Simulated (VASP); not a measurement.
Set up this calculation in VASP 6.6.1, as the native input.

```
Task                   : single point
Functional             : PBE
Dispersion             : D3(BJ)
Potentials or basis    : VASP PAW PBE potentials, release 64 (Ba_sv, O)
Cutoff                 : 520 eV
k mesh                 : 10 × 10 × 10
Occupations            : gaussian, width 0.02 eV
Spin                   : no spin polarisation
Dipole correction      : no
Further INCAR settings : ALGO = Normal; EDIFF = 1e-07; NBANDS = 18
```

The structure of BaO2 lies in POSCAR:

```
BaO2
1.0
   -1.9039800006      1.9039800006      3.4241436822
    1.9039800006     -1.9039800006      3.4241436822
    1.9039800006      1.9039800006     -3.4241436822
Ba O
1 2
Direct
    0.0000000000      0.0000000000      0.0000000000
    0.3913385432      0.3913385432      0.0000000000
    0.6086614568      0.6086614568      0.0000000000
```

The cell is a database's computed one.

The input as run:

INCAR

```
SYSTEM = BaO2
  ALGO = Normal
  EDIFF = 1E-7
  ENCUT = 520
  GGA = PE
  ISIF = 2
  ISMEAR = 0
  IVDW = 12
  LASPH = .TRUE.
  LCHARG = .FALSE.
  LREAL = .FALSE.
  LWAVE = .FALSE.
  NBANDS = 18
  NELM = 100
  PREC = Accurate
  SIGMA = 0.02
```

KPOINTS

```
k-points
0
G
  10 10 10
  0 0 0
```

Potentials or basis: VASP PAW PBE potentials, release 64 (Ba_sv, O).

Run with:

```sh
$ cat potpaw_PBE.64/Ba_sv/POTCAR potpaw_PBE.64/O/POTCAR > POTCAR
$ mpirun -np 1 vasp_std > vasp.out
```

It gave:

- Pressure: 2.1 GPa
- Largest force: 0.214 eV/Å
- Band gap on the k mesh: 2.20 eV, direct
- Dispersion energy per atom: -0.182 eV

Caveat: spin-orbit coupling is left out, which moves the levels of the heavy elements.

Wall time 56 s on 1 thread of Intel(R) Xeon(R) Platinum 8259CL CPU @ 2.50GHz (Skylake/Cascade Lake), with other jobs on the host, peak memory 0.24 GiB.
